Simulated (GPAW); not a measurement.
A run of GPAW 26.7.0 is set up as follows.

File run.py:

```python
from ase.filters import FrechetCellFilter
from ase.io import read, write
from ase.optimize import FIRE
from ase.units import GPa
from gpaw import GPAW, PW, setup_paths

setup_paths.insert(0, '.')

atoms = read('POSCAR')

calc = GPAW(mode=PW(600),
            xc='PBEsol',
            kpts={'size': (8, 8, 8), 'gamma': True},
            occupations={'name': 'fermi-dirac', 'width': 0.05},
            nbands=11,
            convergence={'density': 1e-05, 'forces': 0.0001},
            maxiter=150,
            txt='gpaw.txt')
atoms.calc = calc
opt = FIRE(FrechetCellFilter(atoms, scalar_pressure=-1 * GPa), trajectory='relax.traj', logfile='-')
done = opt.run(fmax=0.02, steps=40)
calc.write('gs.gpw')
write('result.traj', atoms)
print('Converged:', done)
print('Cell:', atoms.cell.cellpar().round(4))
print('Volume:', round(atoms.get_volume(), 4))
print(atoms.get_scaled_positions().round(5))
```

Contents of POSCAR:

```
GaAs
1.0
    0.0000000000      2.8268500000      2.8268500000
    2.8268500000      0.0000000000      2.8268500000
    2.8268500000      2.8268500000      0.0000000000
As Ga
1 1
Direct
    0.7500000000      0.7500000000      0.7500000000
    0.0000000000      0.0000000000      0.0000000000
```

Potentials or basis: PAW data sets generated in the run's folder for this functional, pw.

Command:

```console
$ gpaw-setup -f PBEsol As Ga
$ OMP_NUM_THREADS=1 python run.py
```

Problem. Estimate the space group after relaxing (to 0.05 Å).

Solution. F-43m (No. 216).

Problem. Predict the relaxed cell.

Solution. a = 4.044 Å, b = 4.044 Å, c = 4.044 Å, α = 60.00°, β = 60.00°, γ = 60.00°.

Problem. What does it give for the band gap on the k mesh?

Solution. 0.26 eV, direct.

Final structure:
```
CELL_PARAMETERS angstrom
0.00000 2.85924 2.85924
2.85924 0.00000 2.85924
2.85924 2.85924 0.00000
ATOMIC_POSITIONS crystal
As 0.75000 0.75000 0.75000
Ga 0.00000 0.00000 0.00000
```

Caveat: the real-space grid changes only in steps as the cell moves. A hybrid or GW would open this gap; PBEsol tends to underestimate it.

Cost: the PBEsol cell relaxation behind this (2 atoms in its input) needed 72 s of wall time on one thread of Arm Neoverse V2. The host was shared with other jobs, which can slow a run.
